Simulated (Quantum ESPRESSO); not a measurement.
Input of a Quantum ESPRESSO 7.5 run:

Contents of pw.in:

```
&CONTROL
  calculation = 'scf'
  prefix = 'pwscf'
  outdir = './tmp'
  pseudo_dir = './pseudo'
  tprnfor = .true.
  tstress = .true.
  disk_io = 'nowf'
/
&SYSTEM
  ibrav = 0
  nat = 3
  ntyp = 2
  ecutwfc = 56
  ecutrho = 448
  nbnd = 30
  occupations = 'smearing'
  smearing = 'fd'
  degauss = 0.00367493
/
&ELECTRONS
  conv_thr = 6d-10
  electron_maxstep = 120
  mixing_beta = 0.5
/
ATOMIC_SPECIES
Ag   107.8682 ag_pbesol_v1.4.uspp.F.UPF
Ti    47.8670 ti_pbesol_v1.4.uspp.F.UPF
CELL_PARAMETERS angstrom
  -1.4726641200    1.4726641200    5.9119578700
   1.4726641200   -1.4726641200    5.9119578700
   1.4726641200    1.4726641200   -5.9119578700
ATOMIC_POSITIONS crystal
Ag    -0.0070650000   -0.0152620000   -0.0282600000
Ti     0.6793150000    0.6559710000   -0.0019160000
Ti     0.3316580000    0.3192840000   -0.0031100000
K_POINTS automatic
11 11 11 0 0 0
```

Potentials or basis: GBRV 1.5 PBEsol.

The run is started by

```bash
$ OMP_NUM_THREADS=1 mpirun -n 2 pw.x -nk 2 -in pw.in > pw.out
```

**Question.** Predict the largest force.

**Answer.** 0.330 eV/Å.

**Question.** Estimate the band gap on the k mesh.

**Answer.** None (metal or under the smearing width).

**Question.** Predict the pressure.

**Answer.** -3.5 GPa.

Forces in eV/Å, atoms in the order of the input:
```
Ag   0.070  0.167 -0.270
Ti   0.024 -0.178  0.276
Ti  -0.094  0.011 -0.007
```

The PBEsol single point behind this (3 atoms in its input) took 36 min of wall time on 2 MPI ranks of Arm Neoverse V1. The host was shared, so the time is rough.
